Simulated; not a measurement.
# IrO2: a scan of SCF settings

IrO2 is taken as a measured crystal structure (space group P4_2/mnm), 6 atoms in the cell. Sizeable forces remain on the atoms, so the positions aren't those of the computed minimum. Source: COD entry 1538153; it may be a high-temperature, high-pressure or metastable form.

```
Ir O
1.0
     4.49900    0.00000    0.00000
     0.00000    4.49900    0.00000
     0.00000    0.00000    3.14600
Ir O
2 4
Direct
  0.00000 0.00000 0.00000
  0.50000 0.50000 0.50000
  0.31100 0.31100 0.00000
  0.18900 0.81100 0.50000
  0.68900 0.68900 0.00000
  0.81100 0.18900 0.50000
```

Site labels below count the atoms in this order, from 1.

Method: development build ahead of 0.2.0, DFT, r2SCAN, PAW, plane waves, scalar-relativistic.

| Item | Value |
| --- | --- |
| Plane-wave cutoff | 500 eV |
| k-point mesh | 5×5×6 (Γ-centred) |
| Occupations | Fermi–Dirac smearing, 0.02 eV |
| Valence electrons | 58 |
| Spin | off |

The starting density is a sum of atomic densities corrected by a trained network, so it is already close to self-consistency.

The run was started with:
```sh
dft run input.yaml --threads 2 --pin off --max-ram 5120MiB --backend cpu --events-out ev --progress --plain --runs-dir out
```

Machine: 2 threads of Arm Neoverse V1, with other jobs on the host.

One run per row. The search for lower states is off throughout, and rows that name a mixer don't switch to direct minimisation unless they say so. “A, then B” is a new run with the settings A changed by B. Counts include iterations that the program adds to test a close or to solve more bands, and some failed runs stop two short of their limit.

| settings | iteration limit | outcome | wall time (s) | result against the default run |
| --- | --- | --- | --- | --- |
| default SCF settings | default | converged in 8 iterations | 6 | reference |
| Anderson, β 0.8, history 2, no preconditioner | 80 | converged in 8 iterations | 5.1 | the same free energy |
| density-residual threshold 1e-3 eV | default | converged in 6 iterations | 4.1 | the same free energy, the program's other tests kept it going past the loose threshold |
| cold smearing, width 0.05 eV | 80 | converged in 8 iterations | 4.4 | free energy shifted by +0.4 meV/atom, zero-width estimate unchanged, forces change by up to 0.002 eV/Å |
| fixed occupations | 80 | converged in 8 iterations | 5.4 | free energy shifted by +18.8 meV/atom, zero-width estimate shifted by +18.3 meV/atom, but the bands overlap, so whole fillings don't suit this cell, forces change by up to 0.163 eV/Å, pressure 1.4 GPa against 0.9 |
| misspelt key scf.mixing.betta | default | input refused | 0.02 | YAML parse error: error: line 23 column 13: unknown field `betta`, expected one of algorithm, preconditioner, beta, beta_mag, beta_mag_transverse, tau, ndim, q_tf, eps_inf, rho_ref, vacuum_switching, restart, globalisation, [...] |
| Broyden, β 1.0, history 3, no preconditioner | 80 | converged in 7 iterations | 5.1 | the same free energy |
| direct minimisation | 150 | converged in 6 iterations | 15 | the same free energy |
| cutoff 520 eV | default | converged in 8 iterations | 5 | free energy shifted by -0.6 meV/atom |
| one k-point (Gamma), no switch to direct minimisation | 80 | converged in 7 iterations | 1.5 | free energy shifted by -222 meV/atom, forces change by up to 0.353 eV/Å, pressure -18.8 GPa against 0.9 |

With the default settings (MSR1 mixing, preconditioner LDOS) the run converges, with no gap on the k-mesh. At the default threshold and band count the same state takes 6 iterations at best (“direct minimisation”) and 8 at worst (“Anderson, β 0.8, history 2, no preconditioner”). 1 of 10 runs gave no result.
